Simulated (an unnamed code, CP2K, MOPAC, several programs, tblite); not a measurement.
## What each method gives for LiNbF6 (R-3)

An 8-atom cell of LiNbF6 (R-3) from a materials database, relaxed with r2SCAN in the unnamed code, was computed with several methods. Space group R-3 (No. 148), trigonal; conventional cell a = 5.204 Å, c = 13.613 Å, 13.30 Å³ an atom. Li has 6 F at 2.01 Å; Nb has 6 F at 1.90 Å; F has 1 Nb at 1.90 Å and 1 Li at 2.01 Å. Calculated for a static, non-magnetic cell.

```cif
data_structure
_symmetry_space_group_name_H-M 'R-3:H'
_symmetry_Int_Tables_number 148
_cell_length_a 5.2036
_cell_length_b 5.2036
_cell_length_c 13.6126
_cell_angle_alpha 90.000
_cell_angle_beta 90.000
_cell_angle_gamma 120.000
_cell_volume 319.21
loop_
_atom_site_label
_atom_site_type_symbol
_atom_site_symmetry_multiplicity
_atom_site_Wyckoff_symbol
_atom_site_fract_x
_atom_site_fract_y
_atom_site_fract_z
_atom_site_occupancy
Li1 Li 3 b 0.33333 0.66667 0.16667 1
Nb1 Nb 3 a 0.00000 0.00000 0.00000 1
F1 F 18 f 0.06022 0.73598 0.08083 1
```

Gaps and times are for a single point on this cell; volume and bulk modulus come from each method's own relaxation or energy curve at fixed shape, which is too stiff where a cell has free coordinates or axes. Times are rough, from shared hosts (Arm Neoverse V2), and each method has its own mesh and cell size. A double dagger marks a value from a curve with shape and coordinates held. A star marks a curve whose lowest point is an end point. PM6 (MOPAC), PM7 (MOPAC), GFN1-xTB (tblite), GFN2-xTB (tblite) treat a cluster of cells at its zone centre, which samples few k points: where these miss a band edge, the gap comes out too large for that reason alone. Gaps from k meshes are read at a limited set of points (mesh, symmetry points, PBE's band edges), so each method's own least gap may be somewhat smaller. xTB and the PM methods were fitted mostly to molecules, and can miss a solid's gap by electronvolts. Minimal bases can be far off for gaps. d marks a direct gap, i an indirect one (no mark: not told apart), a dash a value that wasn't computed or didn't pass its checks.

```
                          method              kind  gap (eV)  own volume (Å³/atom)  bulk modulus (GPa)  atoms computed  processor time
light PBE (260 eV, its own mesh)  light plane-wave    5.73 i                     –                   –               8           1.4 s
               GFN1-xTB (tblite)     tight binding      1.99                     –                   –              96               –
                     PM7 (MOPAC)    semi-empirical     10.25                     –                   –              96               –
                     PM6 (MOPAC)    semi-empirical     12.77                     –                   –              96               –
               GFN2-xTB (tblite)     tight binding      4.55               11.98*‡                   –              96               –
                             PBE         semilocal    5.62 i                 15.76                 97‡               8            10 s
                          r2SCAN         semilocal    6.13 i                 13.30                125‡               8            22 s
                  PBE/SZV (CP2K)       small basis    4.80 i               14.61*‡                   –               8               –
                 PBE/DZVP (CP2K)       small basis    5.47 i                13.72‡                113‡               8               –
```

Against r2SCAN (6.13 eV) the nearest gap at the points sampled is that of light PBE (260 eV, its own mesh) (-0.40 eV) and the farthest that of PM6 (MOPAC) (+6.64 eV). r2SCAN is only a yardstick of convenience: semilocal gaps usually lie below measured ones, which GLLB-SC and hybrids aim to mend.

Volumes against r2SCAN's: PBE +18.5 %.

Runs without a result: GLLB-SC (GPAW) (single point).

The runs are scalar-relativistic, without spin-orbit coupling.
